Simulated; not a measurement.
Write the native input for the program that does the following.

```yaml
Task: single point
Functional: PBEsol
Potentials_or_basis: built-in PAW
Cutoff: "420 eV (not typed: the program's choice for these potentials)"
k_mesh: 8 × 8 × 8
Occupations: fermi-dirac, width 0.05 eV
Spin: collinear spin, ferromagnetic start
Starting_moments: "[7.0, 2.0, 2.0, 0.0, 0.0] μB"
Fixed_moment: 11 μB
```

The system is EuCo2P2.

```xyz
5
Lattice="-1.8908 1.8908 5.4350 1.8908 -1.8908 5.4350 1.8908 1.8908 -5.4350" Properties=species:S:1:pos:R:3 pbc="T T T"
Eu    0.0000    0.0000    0.0000
Co    1.8908    0.0000    2.7175
Co    0.0000    1.8908    2.7175
P     0.0000    0.0000    3.8273
P     0.0000    0.0000    7.0426
```

The cell is a database's computed one.

One way to write it, as run:

input.yaml

```yaml
crystal:
  lattice:
    - [-1.8907567861, 1.8907567861, 5.4349555715]
    - [1.8907567861, -1.8907567861, 5.4349555715]
    - [1.8907567861, 1.8907567861, -5.4349555715]
  atoms:
    - { symbol: Eu, position: [0.0, 0.0, 0.0], spin: 7.0 }
    - { symbol: Co, position: [0.25, 0.75, 0.5], spin: 2.0 }
    - { symbol: Co, position: [0.75, 0.25, 0.5], spin: 2.0 }
    - { symbol: P, position: [0.35210118, 0.35210118, 0.0] }
    - { symbol: P, position: [0.64789882, 0.64789882, 0.0] }
hamiltonian:
  xc: pbesol
  pseudopotentials: { kind: paw }
magnetization:
  spin_polarized: true
  initial_magnetization: 11.0
  spin_locking: { lock_magnetization: hard }
kpoints:
  mp_grid: { grid: [8, 8, 8] }
scf:
  occupations: { method: fermi_dirac, width: 0.05 }
  lower_state_search: "off"
output:
  forces: true
  stress: true
  eigenvalues: true
```

Potentials or basis: built-in PAW.

Run with:

```sh
$ dft run input.yaml --threads 2 --pin off --max-ram 5632MiB --backend cpu --events-out ev --progress --plain --runs-dir out
```

Results of the run:

```json
{
  "Pressure": "2.7 GPa",
  "Largest force": "1.106 eV/Å",
  "Net moment": "11.00 μB per cell",
  "Absolute moment": "11.01 μB per cell",
  "Site moments": "Eu +6.89; Co +1.44; P +0.13 μB"
}
```

Caveat: spin-orbit coupling is left out, which moves the levels of the heavy elements; the total moment is fixed, so each spin has its own Fermi level; without U or exact exchange the f levels are misplaced, which can shift volumes; the PAW data sets come from PBE, with cores solved anew for the run's functional, which leaves a small shift of forces and pressure; forces of over 1 eV/Å show positions far from the minimum, so gaps and moduli don't describe the material at rest; the thresholds are loose for stress.

It took 18 s on 2 threads of Arm Neoverse V1, on a shared host, peak memory 0.57 GiB.
